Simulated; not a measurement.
Crystal: HfPd.

```
Hf Pd
1.0
     3.30558    0.00000    0.00000
     0.00000    3.30558    0.00000
     0.00000    0.00000    3.30558
Hf Pd
1 1
Direct
  0.00000 0.00000 0.00000
  0.50000 0.50000 0.50000
```

The cell comes from a database or a generator and needn't be the stable form of this composition.

- Program: an electronic-structure code
- Task: relaxation of cell and atoms
- Functional: PBEsol
- Potentials or basis: all-electron LAPW, scalar-relativistic
- Basis error allowed: 0.001 eV/atom
- k mesh: 8 × 8 × 8
- Occupations: fermi-dirac, width 0.05 eV
- Spin: no spin polarisation

At the start: volume 18.06 Å³/atom.

Question: Where does the relaxation end?

Answer: Over 4 steps the energy falls by 2.4 meV/atom and the volume is 17.77 Å³/atom (-1.6 %); space group Pm-3m (No. 221, to 0.05 Å).

The path:
```tsv
step	energy change (eV)	largest force (eV/Å)	volume (Å³)
1	0.0000	0.0000	36.12
2	-0.0048	0.0000	35.58
3	-0.0048	0.0000	35.54
4	-0.0048	0.0000	35.54
```

Final structure:
```
Hf Pd
1.0
     3.28779    0.00000    0.00000
     0.00000    3.28779    0.00000
     0.00000    0.00000    3.28779
Hf Pd
1 1
Direct
  0.00000 0.00000 0.00000
  0.50000 0.50000 0.50000
```

Time and hardware: the PBEsol cell relaxation behind this (2 atoms in its input) took 62 s of wall time on one thread of Arm Neoverse V2, with a peak memory of 0.36 GiB. Command: `dft run input.yaml --threads 1 --pin off --max-ram 3072MiB --backend cpu --events-out ev --progress --plain --runs-dir out`. The host was shared with other jobs. The program was a development build.
